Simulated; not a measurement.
A run of the program is set up as follows.

File input.yaml:

```yaml
crystal:
  lattice:
    - [3.111, 0.0, 0.0]
    - [-1.5555, 2.6942050312, 0.0]
    - [0.0, 0.0, 5.093]
  atoms:
    - { symbol: Li, position: [0.6666666667, 0.3333333333, 0.75] }
    - { symbol: Li, position: [0.3333333333, 0.6666666667, 0.25] }
hamiltonian:
  xc: pbesol
  pseudopotentials: { kind: paw }
kpoints:
  mp_grid: { grid: [10, 10, 5] }
scf:
  occupations: { method: fermi_dirac, width: 0.05 }
output:
  forces: true
  stress: true
  eigenvalues: true
relax:
  f_tol: 0.01
  max_steps: 40
  cell: { stress_tol: 0.05, p_target: 20.0 }
```

Potentials or basis: built-in PAW.

The run is started by

```console
$ dft run input.yaml --threads 2 --pin off --max-ram 5632MiB --backend cpu --events-out ev --progress --plain --runs-dir out
```

(1) Estimate the relaxed cell.

(2) What does it give for the relaxed volume?

(3) What does it give for the space group after relaxing (to 0.05 Å)?

(4) Predict the band gap on the k mesh.

Results:

(1) a = 2.525 Å, b = 2.525 Å, c = 4.139 Å, α = 90.00°, β = 90.00°, γ = 120.00°.

(2) 11.43 Å³/atom.

(3) P6_3/mmc (No. 194).

(4) none (metal or under the smearing width).

Caveat: the volume moved by over 15 %.

The PBEsol cell relaxation behind this (2 atoms in its input) needed 1.8 s of wall time on 2 threads of Intel Xeon 6975P-C (Granite Rapids), with a peak memory of 0.32 GiB. The host was shared, and the program was a development build.
